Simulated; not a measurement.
## Structure relaxation of B5H9

Theory: DFT PBE, scalar-relativistic, plane waves, PAW.

The start is a database structure of B5H9, space group I4mm (No. 107).

Input of the last, converged step (default PAW datasets):

```yaml
crystal:
  lattice:
    - [-3.8590392566, 3.8590392566, 2.8229559557]
    - [3.8590392566, -3.8590392566, 2.8229559557]
    - [3.8590392566, 3.8590392566, -2.8229559557]
  atoms:
    - { symbol: B, position: [0.2189734349, 0.2189734349, 0.0] }
    - { symbol: B, position: [0.0193592487, 0.1832367376, 0.1638774889] }
    - { symbol: B, position: [0.1832367376, 0.0193592487, 0.1638774889] }
    - { symbol: B, position: [0.0193592487, 0.8554817598, 0.8361225111] }
    - { symbol: B, position: [0.8554817598, 0.0193592487, 0.8361225111] }
    - { symbol: H, position: [0.0433357045, 0.3604563189, 0.3171206144] }
    - { symbol: H, position: [0.3604563189, 0.0433357045, 0.3171206144] }
    - { symbol: H, position: [0.0433357045, 0.7262150901, 0.6828793856] }
    - { symbol: H, position: [0.7262150901, 0.0433357045, 0.6828793856] }
    - { symbol: H, position: [0.4297829955, 0.4297829955, 0.0] }
    - { symbol: H, position: [0.9833482285, 0.9833482285, 0.2479645787] }
    - { symbol: H, position: [0.9833482285, 0.7353836497, 0.0] }
    - { symbol: H, position: [0.7353836497, 0.7353836497, 0.7520354213] }
    - { symbol: H, position: [0.7353836497, 0.9833482285, 0.0] }
basis:
  ecutwfc: 420
kpoints:
  mp_grid: { grid: [6, 6, 6] }
hamiltonian:
  xc: pbe
scf:
  occupations: { method: gaussian, width: 0.02 }
output:
  forces: true
  stress: true
  eigenvalues: true
relax:
  adjacent_minimum: "off"
  f_tol: 0.01
  max_steps: 80
  cell: { stress_tol: 0.05 }
```

Launched as:

```bash
dft run input.yaml --threads 1 --pin off --max-ram 2560MiB --backend cpu --events-out ev --progress --plain --runs-dir out
```

The run took 7.6 s on 1 thread of AMD EPYC 9B45 (Zen 5), on a shared host, peak memory 0.48 GiB.

The program printed at the end:

```
SCF converged after 3 iterations
Free energy (F): -923.193039 eV
Harris-Foulkes:  -923.193039 eV  (|F-HF|=2.27e-13)
Internal energy: -923.193039 eV  (E = F + TS)
E sigma→0 (E₀):  -923.193039 eV
Fermi energy:    -0.316848 eV
--- Per-component energies (eV) ---
  E_band       = -169.565741
  E_kinetic    = 369.105549
  E_local      = -993.421941  (includes V_loc(G=0)·N_el)
  E_nonlocal   = 72.209369
  E_hartree    = 347.823649
  E_xc         = -240.649273
  E_vxc        = -293.309899  (∫ρ·V_xc dr)
  E_paw        = -398.271093  (= ΣΔE_a)
  E_vpaw       = -19.784673  (= ΣTr[D̂ρ^β])
  E_aug_tail   = -0.011443  (compensation charges beyond the density's cutoff)
  E_ewald      = -79.977854
  E_smearing   =  0.000000  (= −TS)
  E_closure    = 0.000000  (closes the sum)
  Σ components = -923.193039   (vs F -923.193039, Δ=0.00e0)
--- Forces (eV/Å), atoms counted from 1 ---
  atom   1  B      0.00000000     0.00000000     0.00125807
  atom   2  B     -0.00053347     0.00000000     0.00040770
  atom   3  B      0.00000000    -0.00053347     0.00040770
  atom   4  B      0.00053347     0.00000000     0.00040770
  atom   5  B      0.00000000     0.00053347     0.00040770
  atom   6  H      0.00077350     0.00000000    -0.00004436
  atom   7  H      0.00000000     0.00077350    -0.00004436
  atom   8  H     -0.00077350     0.00000000    -0.00004436
  atom   9  H      0.00000000    -0.00077350    -0.00004436
  atom  10  H      0.00000000     0.00000000    -0.00133958
  atom  11  H      0.00058325     0.00058325    -0.00034827
  atom  12  H     -0.00058325     0.00058325    -0.00034827
  atom  13  H     -0.00058325    -0.00058325    -0.00034827
  atom  14  H      0.00058325    -0.00058325    -0.00034827
  max |Σ_I F_I| component: 2.13e-5 eV/Å
--- Stress (GPa, compression-positive) ---
        0.037767       0.000000       0.000000
        0.000000       0.037767       0.000000
        0.000000       0.000000       0.001086
  P = ⅓ Tr σ = 0.0255 GPa (0.255 kbar)
--- Relaxed structure (1 steps of the walk, 1 accepted, 1 SCFs on fresh bases) ---
  F+E_penalty+E_count = -923.19303861 eV   max|allowed force component| = 1.338e-3 eV/Å   (the final SCF, on the basis selected at the relaxed cell)
  cell:  # Å, volume = 168.1599 Å³
    - [-3.859039, 3.859039, 2.822956]
    - [3.859039, -3.859039, 2.822956]
    - [3.859039, 3.859039, -2.822956]
  atoms:
    - { symbol: B, position: [0.218973, 0.218973, 0.0] }
    - { symbol: B, position: [0.019359, 0.183237, 0.163877] }
    - { symbol: B, position: [0.183237, 0.019359, 0.163877] }
    - { symbol: B, position: [0.019359, 0.855482, 0.836123] }
    - { symbol: B, position: [0.855482, 0.019359, 0.836123] }
    - { symbol: H, position: [0.043336, 0.360456, 0.317121] }
    - { symbol: H, position: [0.360456, 0.043336, 0.317121] }
    - { symbol: H, position: [0.043336, 0.726215, 0.682879] }
    - { symbol: H, position: [0.726215, 0.043336, 0.682879] }
    - { symbol: H, position: [0.429783, 0.429783, 0.0] }
    - { symbol: H, position: [0.983348, 0.983348, 0.247965] }
    - { symbol: H, position: [0.983348, 0.735384, 0.0] }
    - { symbol: H, position: [0.735384, 0.735384, 0.752035] }
    - { symbol: H, position: [0.735384, 0.983348, 0.0] }
```

Total energies depend on the potentials used, so only differences within one code and one set of settings carry meaning.

The result has space group I4mm (No. 107). B on Wyckoff site a (1 atom of the primitive cell) has 1 H at 1.19 Å; B on Wyckoff site d (4 atoms of the primitive cell) has 1 H at 1.19 Å and 2 H at 1.35 Å; H on Wyckoff site d (4 atoms of the primitive cell) has 1 B at 1.19 Å; H on Wyckoff site a (1 atom of the primitive cell) has 1 B at 1.19 Å.

Against the elements it lies at -0.055 eV/atom. Formation energies are uncorrected and refer to the elements' standard structures at the same level (H₂ as a molecule).

No dispersion correction is applied, so the spacing between layers, chains or molecules is poorly fixed, and with it the volume and density.

Symmetry constrained the relaxation, so the result can be a saddle point.